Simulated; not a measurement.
# EuCd₂Sb₂

Computed with an electronic-structure code (plane waves, PAW, 420 eV cutoff): PBE, scalar-relativistic, collinear spin, 8×8×4 k-mesh, Gaussian smearing of 0.05 eV; PAW files: the program's generated set soft_2.

```cif
data_structure
_symmetry_space_group_name_H-M 'P 1'
_symmetry_Int_Tables_number 1
_cell_length_a 4.7854
_cell_length_b 4.7854
_cell_length_c 7.6505
_cell_angle_alpha 90.000
_cell_angle_beta 90.000
_cell_angle_gamma 120.000
_cell_volume 151.72
loop_
_atom_site_label
_atom_site_type_symbol
_atom_site_fract_x
_atom_site_fract_y
_atom_site_fract_z
_atom_site_occupancy
Cd1 Cd 0.66667 0.33333 0.36419 1
Cd2 Cd 0.33333 0.66667 0.63581 1
Eu1 Eu 0.00000 0.00000 0.00000 1
Sb1 Sb 0.66667 0.33333 0.75761 1
Sb2 Sb 0.33333 0.66667 0.24239 1
```

The chain of runs began from a structure of the Materials Project database, expanded in volume; all values here are this work's own. Such entries can be computed or ordered models and not known phases.

The geometry is fixed. Moments are started on Eu in several ways. q is the propagation vector of an order in a doubled cell, in units of this cell's reciprocal vectors; doubled cells take an equivalent mesh or are counted from a ferromagnetic run in the same cell, unless said otherwise. Energies count from the first row, the state in which the cell was relaxed.

The starts:
- ferromagnetic
- no spin polarisation
- antiparallel, q = (0, 0, 1/2)
- antiparallel, q = (0, 1/2, 0)
- antiparallel, q = (0, 1/2, 1/2)

Q: Which start ends lowest?

A: Lowest, alike within 0.5 meV/atom: ferromagnetic; antiparallel, q = (0, 0, 1/2).

```tsv
start	largest typed moment (μB)	ΔE (meV/atom)	gap on the mesh (eV)	P (GPa)	final spin moments (μB)
ferromagnetic	7.00	0.0	metal	0.0	Eu 6.86
no spin polarisation	0.00	1466.9	metal	-0.9	none
antiparallel, q = (0, 0, 1/2)	7.00	0.5	metal	0.0	Eu 6.86, -6.86
antiparallel, q = (0, 1/2, 0)	7.00	1.9	metal	0.0	Eu 6.86, -6.86
antiparallel, q = (0, 1/2, 1/2)	7.00	2.1	metal	0.0	Eu 6.86, -6.86
```

The next distinct energy lies only 1.9 meV/atom above the lowest at one geometry; relaxing each state, or a finer mesh, could change the order.

The program noted a lower state or an instability beside: antiparallel, q = (0, 1/2, 0); antiparallel, q = (0, 1/2, 1/2). The lower rows of the table may be what it saw.

The atoms aren't at rest in: no spin polarisation (forces up to 0.18 eV/Å), so relaxing would lower that row.

The program marks the state without spin polarisation as possibly unstable.

The row without spin polarisation prices the pairing of the open shell's electrons, not a magnetic ordering energy.

Only orders that fit these small cells were tried, so the real crystal's order may be another.

Hund's first rule gives Eu²⁺ with 7 f electrons 7 unpaired spins, a spin moment of 7 μB; the run has 6.86 μB on Eu (atomic spheres) and 6.93 f electrons on orthogonalised orbitals. The moment is close to the ion's, so in this run the shell is localised and nearly fully polarised.

Without a U the 4f levels of Eu lie too near the Fermi level, so their share of the states there, and what hangs on it, is overstated. Spin–orbit coupling is left out. Site moments are of spin, integrated over atomic spheres.

A lower state of the open shells can't be excluded.

Timing: 7 of the runs behind this (inputs of 5 to 10 atoms) needed 16 s to 3.4 min of wall time each (median 55 s), on 4 threads of Arm Neoverse V2. For example: PBE single point (5 runs, 5 to 10 atoms), 16 s to 3.4 min each; PBE cell relaxation (5 atoms), 55 s. Launch command: `dft run input.yaml --threads 4 --pin off --max-ram 7168MiB --backend cpu --events-out ev --progress --plain --runs-dir out`. The times give a sense of scale, and aren't a controlled comparison. The hosts were shared, so the times are rough. The program was a development build.
